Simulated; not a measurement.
Runs of the program on TlBr. The structure is cubic, space group Pm-3m (No. 221). The conventional cell has a = 3.980 Å, b = 3.980 Å, c = 3.980 Å, α = 90.00°, β = 90.00°, γ = 90.00°. Tl (site symmetry m-3m) is surrounded by 8 Br at 3.45 Å. Around Br (site symmetry m-3m) lie 8 Tl at 3.45 Å.

| task | level | spin | cell | k mesh | cutoff (eV) | points for each segment of the path | mesh quality | gap on the mesh (eV) | pressure (GPa) |
| --- | --- | --- | --- | --- | --- | --- | --- | --- | --- |
| band structure | HSE03 | off | as given | 4 × 4 × 4 | 420 | 4 | not flagged | 2.38 | 1.0 |
| single point | PBE0 | SOC, no magnetisation | as given | 3 × 3 × 3 | 420 | - | coarse | (b) | 0.5 |
| band structure | HSE06 | off | as given | 4 × 4 × 4 | 420 | 4 | not flagged | 2.55 | 1.0 |
| band structure | PBEsol0 | off | as given | 4 × 4 × 4 | 420 | 4 | not flagged | 3.07 | (a) |
| relaxation of cell and atoms | PBEsol0 | off | relaxed | 4 × 4 × 4 | 420 | - | not flagged | 2.96 | 0.0 |
| single point | r2SCAN50 | off | atoms moved at random, drawn with an rms of 0.15 Å | 4 × 4 × 4 | 500 | - | not flagged | (c) | 0.6 |

Alike in all rows: potentials or basis built-in PAW; smearing fermi-dirac 0.05 eV.

Q: Fill in the values left out.

A: (a) -0.8; (b) 4.67; (c) 4.74.

Caveats: some runs use coarse meshes; the PAW data sets come from PBE, with cores solved anew for the run's functional, which leaves a small shift of forces and pressure; spin-orbit coupling is left out, which as a rule narrows the gap of such compounds by several tenths of an eV (some runs); the thresholds are loose for stress (some runs); odd divisions of the mesh miss points on the zone boundary, where band edges often lie, so the gap on the mesh can be too wide (some runs); the plane-wave basis is chosen anew once the cell has moved, so the energies of steps on either side of that aren't comparable (some runs).

A k mesh can miss the band edges, and rows without SOC leave out spin-orbit coupling on Br, Tl.

Wall time of the runs with 2 atoms in the input: PBE0 single point with spin-orbit coupling, 74 s; PBEsol0 cell relaxation, 93 s; r2SCAN50 single point, 2.6 min; HSE03 band structure, 4.1 min; PBEsol0 band structure, 4.3 min; HSE06 band structure, 4.3 min. They ran on 2 threads of Intel Xeon at 2.5 GHz (Skylake/Cascade Lake). Launch command: `dft run input.yaml --threads 2 --pin off --max-ram 5632MiB --backend cpu --events-out ev --progress --plain --runs-dir out`. The times give a sense of scale, and aren't a controlled comparison. The hosts were shared with other jobs. The program was a development build.
